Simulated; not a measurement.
**Be5Au (F-43m): electronic heat capacity and spin susceptibility from the density of states**

Computed with an electronic-structure code, DFT PBEsol, scalar-relativistic, plane waves, PAW.

Plane waves to 420 eV, a k mesh through Γ of 10×10×10 on the computed 6-atom cell and Gaussian smearing (0.10 eV); no spin polarisation.

Relaxed cell: F-43m, a = 6.072 Å, b = 6.072 Å, c = 6.072 Å, α = 90.00°, β = 90.00°, γ = 90.00°, 6 atoms in the primitive cell. Whether it is the stable form of this composition wasn't checked.

The density of states at the Fermi level is 1.023 states/eV in the cell of 6 atoms (1 formula unit; both spins, tetrahedra on a 15×15×15 mesh).

**Question.** What Sommerfeld coefficient and Pauli susceptibility does this give?

**Answer.** Per formula unit N(E_F) = 1.023 states/eV. γ = (π²/3) k_B² N(E_F) N_A = 2.357 mJ/(mol K²) per state/eV, so γ = 2.4 mJ/(mol K²), a mole of formula units. χ_P = μ_B² N(E_F) N_A = 3.23×10⁻⁵ emu/mol per state/eV gives 3.3×10⁻⁵ emu/mol. This is the bare band result: a measured γ of the same phase is as a rule larger by a factor 1 + λ from phonons and spin fluctuations, the spin part of χ is larger by the Stoner factor, and a measured χ also holds orbital and core terms. N(E_F) at one energy is sensitive to the mesh where the density of states has sharp peaks.

Spin-orbit coupling is left out, which matters for the bands of heavy elements.

Cost: 1 run of about 2.2 core-minutes, on Arm Neoverse V1 (shared hosts).